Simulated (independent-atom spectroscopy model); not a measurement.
## LiPH₂O₂: microprobe k-ratios

Material: LiPH₂O₂, density 1.548 g/cm³ (from a cell in the Crystallography Open Database). k-ratios are calculated against notional pure-element standards by Monte Carlo with 8000 tracks; absorption is included, secondary fluorescence is not, and H to Be give no line. Absorption of lines under 1 keV comes from tables that are poor there, so their k-ratios are uncertain by tens of per cent; lines near an edge of the matrix are ill-defined too.

Beam 25 keV at normal incidence, take-off angle 52.5°.

| line | mass share (%) | k-ratio | k / mass fraction | escaping fraction | mean depth (nm) |
| --- | --- | --- | --- | --- | --- |
| P Kα | 43.1 | 0.356 | 0.83 | 0.78 | 3100 |
| O Kα | 44.5 | 0.143 | 0.32 | 0.15 | 3300 |

Run: 0.71 s of CPU time on 1 thread of Intel(R) Xeon(R) Processor @ 2.60GHz (shared host), peak memory 0.87 GiB. The time includes the standards where they had not yet been cached.
